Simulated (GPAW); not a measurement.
# GaP (P6_3mc) in GPAW: further runs

The runs below take GaP through single point, with LDA.

Program: GPAW 26.7.0. These are calculated values, not measurements. Logs are shortened: lines on timing, memory, paths and dates and some standing lists are left out, and cuts for length are marked. The log counts tension as positive stress, the text compression.

## (1) Starting point

Symmetry: P6_3mc, No. 186, hexagonal system. Conventional cell: a = 3.842 Å, b = 3.842 Å, c = 6.333 Å, α = 90.00°, β = 90.00°, γ = 120.00°. Ga (site symmetry 3m) has 4 P at 2.36 to 2.37 Å as nearest neighbours. Around P (site symmetry 3m) lie 4 Ga at 2.36 to 2.37 Å.

Measurements of this composition are mostly on another form, of space group No. 216.

## (2) Single point, LDA (cell strained at random at fixed volume)

run.py

```python
from ase.dft.bandgap import bandgap
from ase.io import read, write
from ase.units import GPa
from gpaw import GPAW, PW

atoms = read('GaP.cif')

calc = GPAW(mode=PW(450),
            xc='LDA',
            kpts={'size': (7, 6, 4), 'gamma': True},
            occupations={'name': 'fermi-dirac', 'width': 0.01},
            nbands=18,
            convergence={'density': 1e-05, 'energy': 1e-05},
            maxiter=150,
            txt='gpaw.txt')
atoms.calc = calc
energy = atoms.get_potential_energy()
forces = atoms.get_forces()
stress = atoms.get_stress()
calc.write('gs.gpw')
write('result.traj', atoms)
print(f'Energy: {energy:.6f} eV')
print('Forces (eV/A):')
print(forces.round(4))
print('Stress (GPa):', (stress / GPa).round(3))
print('Fermi level:', round(calc.get_fermi_level(), 4), 'eV')
print(f'Gap: {bandgap(calc)[0]:.4f} eV, direct: {bandgap(calc, direct=True)[0]:.4f} eV')
```

GaP.cif

```cif
data_GaP
_cell_length_a 3.84469628
_cell_length_b 3.85986319
_cell_length_c 6.26708462
_cell_angle_alpha 88.06025733
_cell_angle_beta 89.13479366
_cell_angle_gamma 60.55602493
_space_group_name_H-M_alt 'P1'
_space_group_name_Hall 'P 1'
_space_group_IT_number 1
loop_
_space_group_symop_operation_xyz
'x,y,z'
loop_
_atom_site_label
_atom_site_type_symbol
_atom_site_symmetry_multiplicity
_atom_site_Wyckoff_symbol
_atom_site_fract_x
_atom_site_fract_y
_atom_site_fract_z
_atom_site_occupancy
Ga1 Ga 1 a 0.3333333333 0.3333333333 0.0000544900 1
Ga2 Ga 1 a 0.6666666667 0.6666666667 0.5000544900 1
P1 P 1 a 0.3333333333 0.3333333333 0.3739455100 1
P2 P 1 a 0.6666666667 0.6666666667 0.8739455100 1
```

Potentials or basis: the program's PAW data sets (release 1.2.1) made for this functional, pw.

The run is started by

```bash
OMP_NUM_THREADS=1 python run.py
```

gpaw.txt:

```text
__  _  _
 | _ |_)|_||  |
 |__||  | ||/\| - 26.7.0

Input parameters:
  mode=PW(ecut=450.00000000000006),
  convergence={'density': 1e-05, 'energy': 1e-05},
  kpts=MonkhorstPack(size=(7, 6, 4), gamma=True),
  maxiter=150,
  nbands=18,
  occupations=Occupations(name='fermi-dirac', width=0.01),
  xc=XC(name='LDA')

Diagonalizing LCAO Hamiltonian
Converting LCAO to pw mode

             P

             Ga
       P

       Ga

Atoms  # Å, Bohr magnetons
|   | symbol |        x |        y |        z |    initial magnetic moments |
|---|--------|----------|----------|----------|-----------------------------|
| 0 |     Ga | 1.914038 | 1.120447 | 0.000341 | ( 0.0000,  0.0000,  0.0000) |
| 1 |     Ga | 3.875387 | 2.335972 | 3.132083 | ( 0.0000,  0.0000,  0.0000) |
| 2 |      P | 1.949421 | 1.191552 | 2.342202 | ( 0.0000,  0.0000,  0.0000) |
| 3 |      P | 3.910770 | 2.407077 | 5.473943 | ( 0.0000,  0.0000,  0.0000) |

Unit cell  # Å
| periodic |        x |        y |        z |  lengths |    angles |
|----------|----------|----------|----------|----------|-----------|
|      yes | 3.844696 | 0.000000 | 0.000000 | 3.844696 | 88.060257 |
|      yes | 1.897402 | 3.361311 | 0.000000 | 3.859863 | 89.134794 |
|      yes | 0.094634 | 0.190175 | 6.263484 | 6.267085 | 60.556025 |

Number of symmetries: 1
Symmetry operations  # r_c * U_cc + t_c -> r_c
|   | kind |            matrix            |
|---|------|------------------------------|
| 0 |  E   |  1, 0, 0,  0, 1, 0,  0, 0, 1 |

BZ-sampling:
  Number of BZ points: 168
  Number of IBZ points: 86

  Monkhorst-Pack size: [7, 6, 4]
  Monkhorst-Pack shift: [0.0, 0.08333333333333333, 0.125]

K-points  # in reciprocal-cell coordinates
|     |                                coordinates |     weight |
|-----|--------------------------------------------|------------|
|   0 | (  0.00000000,   0.00000000,   0.00000000) | 0.00595238 |
|   1 | (  0.00000000,   0.00000000,   0.25000000) | 0.01190476 |
|   2 | (  0.00000000,   0.00000000,   0.50000000) | 0.00595238 |
|   3 | (  0.00000000,   0.16666667,  -0.25000000) | 0.01190476 |
|   4 | (  0.00000000,   0.16666667,   0.00000000) | 0.01190476 |
|   5 | (  0.00000000,   0.16666667,   0.25000000) | 0.01190476 |
|   6 | (  0.00000000,   0.16666667,   0.50000000) | 0.01190476 |
|   7 | (  0.00000000,   0.33333333,  -0.25000000) | 0.01190476 |
|   8 | (  0.00000000,   0.33333333,   0.00000000) | 0.01190476 |
|   9 | (  0.00000000,   0.33333333,   0.25000000) | 0.01190476 |
| ... |                                            |            |
|  85 | (  0.42857143,   0.50000000,   0.50000000) | 0.01190476 |

Plane wave coefficients: 1773
Cutoff: 450.00000000000006 eV

Spin-components: 1 (collinear spins)
Bands:           18
Projectors:      20
Spin-degeneracy: 2
Datatype:        complex128

Density:
  Valence electrons: 16.0
  Components: 1
  Grid points: [20 20 32]
  Charge: 0.0  # |e|

Potential:
  Grid points: [20 20 32]

species:
  Ga:
    name:    Gallium
    Z:       31.0
    valence: 3
    core:    28
    charge:  0.0  # [|e|]
    compensation charges:
      type: gauss
      rc: 0.37  # [Å]
      lmax: 2
    cutoffs:
      filter: 2.06  # [Å]
      core: 4.17  # [Å]
    projectors
    | kind |    occ | energy [eV] | rcut [Å] |
    |------|--------|-------------|----------|
    |   4s |  2.000 |      -9.167 |    1.164 |
    |   4p |  1.000 |      -2.734 |    1.164 |
    |    s |        |      18.045 |    1.164 |
    |    p |        |      24.478 |    1.164 |
    |    d |        |       0.000 |    1.164 |

    Using partial waves for Ga as LCAO basis

  P:
    name:    Phosphorus
    Z:       15.0
    valence: 5
    core:    10
    charge:  0.0  # [|e|]
    compensation charges:
      type: gauss
      rc: 0.30  # [Å]
      lmax: 2
    cutoffs:
      filter: 1.69  # [Å]
      core: 1.81  # [Å]
    projectors
    | kind |    occ | energy [eV] | rcut [Å] |
    |------|--------|-------------|----------|
    |   3s |  2.000 |     -14.015 |    0.953 |
    |   3p |  3.000 |      -5.596 |    0.953 |
    |    s |        |      13.197 |    0.953 |
    |    p |        |      21.615 |    0.953 |
    |    d |        |       0.000 |    0.953 |

    Using partial waves for P as LCAO basis

Reference energy: -124161.323821  # eV

eigensolver:
  PPCG
  Converge bands: occupied
  niter=2

density mixing:
  MSR1-Mixer
  Pratt-step length: 0.05
  Maximum mixing coefficient: 0.75
  Old densities: 10
  SVD Regularization: 0.005
  Good broyden scale: 1.0
  Trust region scale: 1.0
  Backstep threshold: 4.0
  History deletion threshold: 6.0
  Fourier metric: weight=20.0, sigma=0.015

occupation numbers:
  Fermi-Dirac:
    width: 0.0100  # eV

poisson solver:
  ecut: 3600.0000000000005  # eV

xc functional:
  name: None

convergence criteria:
- Maximum integral of absolute [dens]ity change: 1e-05 electrons / valence electron
- Maximum [total energy] change in last 3 cyles: 1e-05 eV / valence electron
- Maximum integral of absolute [eigenst]ate change: 4e-08 eV^2 / valence electron
maximum number of iterations: 150

SCF iterations
|iter     | |      energy | eigst |  dens |
|---------|-|-------------|-------|-------|
|iter:   1| |  -21.088802 | -0.27 |       |
|iter:   2| |  -21.018842 | -2.25 | -0.85 |
|iter:   3| |  -20.663442 | -1.87 | -0.88 |
|iter:   4| |  -20.657170 | -3.26 | -1.54 |
|iter:   5| |  -20.657097 | -4.42 | -2.12 |
|iter:   6| |  -20.657147c| -5.73 | -2.74 |
|iter:   7| |  -20.657144c| -6.64 | -3.56 |
|iter:   8| |  -20.657144c| -7.97c| -4.01 |
|iter:   9| |  -20.657144c| -8.50c| -4.63 |
|iter:  10| |  -20.657144c| -9.34c| -5.60c|

Converged in 10 steps
Energy contributions relative to reference atoms: (reference = -124161.323821)

Energy contributions:
  Kinetic:          48.387104
  Coulomb:         -42.736402
  Zero:              0.026274
  External:          0.000000
  Xc:              -26.334121
  Entropy:          -0.000000
  Spinorbit:         0.000000
  ----------------------------
  Free energy:     -20.657144
  Extrapolated:    -20.657144

dipole moment: (-0.185673, -0.372893, -12.489459)  # |e|*Ang

Fermi level: 5.280
Eigenvalues  # (at kpt = [0.000, 0.000, 0.000])
| band index |      eig [eV] | occ [0-2] |
|------------|---------------|-----------|
|          0 |        -7.791 |     2.000 |
|          1 |        -5.765 |     2.000 |
|          2 |        -2.005 |     2.000 |
|          3 |         3.461 |     2.000 |
|          4 |         3.507 |     2.000 |
|          5 |         4.618 |     2.000 |
[... 8 lines left out ...]
|         14 |        10.355 |     0.000 |
|         15 |        12.553 |     0.000 |
|        ... |               |           |
|         17 |        12.933 |     0.000 |

Gap: 1.054 eV
Transition (v -> c):
  (s=0, k=0, n=7, [0.00, 0.00, 0.00]) -> (s=0, k=0, n=8, [0.00, 0.00, 0.00])
No difference between direct/indirect transitions

Forces  # eV/Ang
|        x |        y |        z |
|----------|----------|----------|
| -0.15033 | -0.21433 | -0.14117 |  # Ga   0
| -0.02737 | -0.10893 | -0.15462 |  # Ga   1
|  0.01720 |  0.09797 |  0.15608 |  # P    2
|  0.16050 |  0.22529 |  0.13971 |  # P    3

Stress tensor  # eV/Ang^3
|         x |         y |         z |
|-----------|-----------|-----------|
|  0.006697 | -0.003901 |  0.004932 |
| -0.003901 |  0.015200 |  0.009681 |
|  0.004932 |  0.009681 | -0.008985 |

# Writing to gs.gpw (mode='')
```

stdout:

```text
Energy: -20.657144 eV
Forces (eV/A):
[[-0.1503 -0.2143 -0.1412]
 [-0.0274 -0.1089 -0.1546]
 [ 0.0172  0.098   0.1561]
 [ 0.1605  0.2253  0.1397]]
Stress (GPa): [ 1.073  2.435 -1.439  1.551  0.79  -0.625]
Fermi level: 5.2798 eV
Gap: 1.0544 eV, direct: 1.0544 eV
```

Wall time 39 s (1 thread of Arm Neoverse V1, shared host); peak memory 0.21 GiB.

Results:

| Item | Value |
| --- | --- |
| Free energy | -20.6571 eV |
| Pressure | -0.7 GPa |
| Largest force | 0.310 eV/Å |
| Band gap on the k mesh | 1.05 eV, direct |

Forces on the atoms (eV/Å):
```
Ga  -0.150 -0.214 -0.141
Ga  -0.027 -0.109 -0.155
P    0.017  0.098  0.156
P    0.160  0.225  0.140
```

Caveat: the cutoff is short for stress and forces, so pressures can be off by a GPa or more; an odd mesh through Γ misses points on the zone boundary, where band edges often lie.

## (3) Single point, LDA

Changes to run.py since step 2:

```diff
@@ -1,3 +1,4 @@
 from ase.dft.bandgap import bandgap
-from ase.io import read, write
+from ase.io import write
+from ase.spacegroup import crystal
 from ase.units import GPa
@@ -5,7 +6,14 @@
 
-atoms = read('GaP.cif')
+# Ga 2b
+# P 2b
+atoms = crystal(['Ga', 'P'],
+                basis=[[0.3333333333, 0.6666666667, 0.00005449],
+                       [0.3333333333, 0.6666666667, 0.37394551]],
+                spacegroup=186, setting=1,  # P6_3mc
+                cellpar=[3.84171888, 3.84171888, 6.33293273, 90.0, 90.0, 120.0],
+                primitive_cell=True)
 
-calc = GPAW(mode=PW(450),
+calc = GPAW(mode=PW(400),
             xc='LDA',
-            kpts={'size': (7, 6, 4), 'gamma': True},
+            kpts={'size': (7, 7, 4), 'gamma': True},
             occupations={'name': 'fermi-dirac', 'width': 0.01},
```

Potentials or basis: the program's PAW data sets (release 1.2.1) made for this functional, pw.

The run is started by

```bash
OMP_NUM_THREADS=1 python run.py
```

Run time: 15 s. Hardware: 1 thread of Arm Neoverse V1, shared host; peak memory 0.15 GiB.

The run converged, but some of its settings lie outside the range that counts as converged, so its numbers aren't taken as properties of the crystal.

What came out:

| Property | Result |
| --- | --- |
| Free energy | -20.6849 eV |
| Pressure | -0.8 GPa |
| Band gap on the k mesh | 1.25 eV, direct |

Caveat: the cutoff is short for stress and forces, so pressures can be off by a GPa or more; an odd mesh through Γ misses points on the zone boundary, where band edges often lie.
